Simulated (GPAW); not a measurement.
TiRh:

```
Rh Ti
1.0
     3.11520    0.00000    0.00000
     0.00000    3.11520    0.00000
     0.00000    0.00000    3.11520
Rh Ti
1 1
Direct
  0.00000 0.00000 0.00000
  0.50000 0.50000 0.50000
```

The cell comes from a database or a generator and needn't be the stable form of this composition.

| Property | Result |
| --- | --- |
| Program | GPAW 26.7.0 |
| Task | relaxation of cell and atoms |
| Functional | PBEsol |
| Potentials or basis | PAW data sets generated in the run's folder for this functional |
| Cutoff | 600 eV |
| Basis | pw |
| k mesh | 9 × 9 × 9 |
| Occupations | fermi-dirac, width 0.05 eV |
| Spin | no spin polarisation |

At the start: pressure -7.2 GPa; volume 15.12 Å³/atom.

Where does the relaxation end?

Over 4 steps the energy falls by 11.1 meV/atom and the volume is 14.56 Å³/atom (-3.7 %); space group Pm-3m (No. 221, to 0.05 Å).

The path:
| step | energy change (eV) | largest force (eV/Å) | pressure (GPa) | volume (Å³) |
| --- | --- | --- | --- | --- |
| 1 | 0.0000 | 0.0000 | -7.17 | 30.23 |
| 2 | -0.0146 | 0.0000 | -4.55 | 29.80 |
| 3 | -0.0221 | 0.0000 | 0.23 | 29.08 |
| 4 | -0.0222 | 0.0000 | -0.01 | 29.12 |

Final structure:
```
CELL_PARAMETERS angstrom
3.07639 0.00000 0.00000
0.00000 3.07639 0.00000
0.00000 0.00000 3.07639
ATOMIC_POSITIONS crystal
Rh 0.00000 0.00000 0.00000
Ti 0.50000 0.50000 0.50000
```

Caveat: the real-space grid changes only in steps as the cell moves.

Cost: the PBEsol cell relaxation behind this (2 atoms in its input) took 64 s on one thread of Arm Neoverse V2. The host was shared, so the time is rough.
